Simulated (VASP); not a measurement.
Runs of VASP 6.6.1 on KMgH3. The structure is monoclinic, space group Pm (No. 6). The conventional cell has a = 4.025 Å, b = 4.025 Å, c = 4.025 Å, α = 90.00°, β = 90.00°, γ = 90.00°. K (site symmetry m) is surrounded by 12 H at 2.85 Å and 2 Mg at 3.23 Å. Around Mg (site symmetry m) lie 2 H at 1.72 to 1.89 Å. H (site symmetry m) is surrounded by 2 Mg at 2.04 Å. H (site symmetry m) is surrounded by 1 Mg at 1.72 Å. H (site symmetry m) has 1 Mg at 1.89 Å as nearest neighbours. 

```tsv
cell	gap on the mesh (eV)	pressure (GPa)	largest force (eV/Å)
atom 2 (Mg) moved by (-0.300, -0.150) A along y and z	2.10	(b)	1.75
atom 2 (Mg) moved by (-0.300, -0.300) A along y and z	2.21	-0.7	(a)
atom 2 (Mg) moved by (-0.300, +0.000) A along y and z	(c)	-1.8	1.74
atom 2 (Mg) moved by (-0.150, -0.150) A along y and z	2.10	-2.6	0.93
```

Alike in all rows: task single point; level LDA; potentials or basis VASP PAW LDA potentials, release 64 (K_sv, Mg, H); no spin polarisation; k mesh 8 × 8 × 8; cutoff (eV) 520; smearing gaussian 0.05 eV.

Problem. Estimate the missing entries.

Solution. (a) 2.03; (b) -1.6; (c) 2.05.

Caveats: forces of over 1 eV/Å show positions far from the minimum, so gaps and moduli don't describe the material at rest (some runs).

A k mesh can miss the band edges.

Timing: 4 timed runs behind this (LDA single point; inputs of 5 atoms) took 24 to 81 s of wall time each, on one MPI rank of Intel Xeon 6975P-C (Granite Rapids). Launch command: `mpirun -np 1 vasp_std > vasp.out`. The hosts were shared with other jobs.
